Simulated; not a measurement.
## How settings move the results for YHg

```yaml
crystal:
  lattice:
    - [3.68200, 0.00000, 0.00000]
    - [0.00000, 3.68200, 0.00000]
    - [0.00000, 0.00000, 3.68200]
  atoms:
    - { symbol: Y, position: [0.50000, 0.50000, 0.50000] }
    - { symbol: Hg, position: [0.00000, 0.00000, 0.00000] }
```

Atom numbers follow the list: Y1, Hg2.

The cell is COD entry 1523310, as deposited and not checked against the literature; nothing was relaxed.

Spin polarisation is left out, and whether a magnetic state lies lower isn't shown here.

Spin–orbit coupling is left out, though it moves levels of the heavy atoms by tenths of an eV or more.

All numbers below come from DFT, PBE, PAW with the program's default frozen-core files, scalar-relativistic.

Settings: a Γ-centred 11×11×11 k mesh, Fermi–Dirac smearing of 0.08 eV, cutoff 420 eV, no spin polarisation. One setting is then changed at a time.

```json
{"k mesh": "11×11×11 (base)", "free energy less the base's (meV/atom)": "0.0", "P (GPa)": "2.57"}
{"k mesh": "3×3×3", "free energy less the base's (meV/atom)": "18.1", "P (GPa)": "2.24"}
{"k mesh": "6×6×6", "free energy less the base's (meV/atom)": "-6.1", "P (GPa)": "2.46"}
{"k mesh": "8×8×8", "free energy less the base's (meV/atom)": "0.3", "P (GPa)": "2.62"}
{"k mesh": "15×15×15", "free energy less the base's (meV/atom)": "-0.3", "P (GPa)": "2.60"}
```

Time and hardware: 5 timed runs behind this (inputs of 2 atoms) needed 3.7 to 15 s of wall time each (median 5.1 s), on one thread (processor not recorded). Launch command of the longest: `dft run input.yaml --threads 1 --pin off --max-ram 2048MiB --backend cpu --events-out ev --progress --plain --runs-dir out`. The program was a development build.
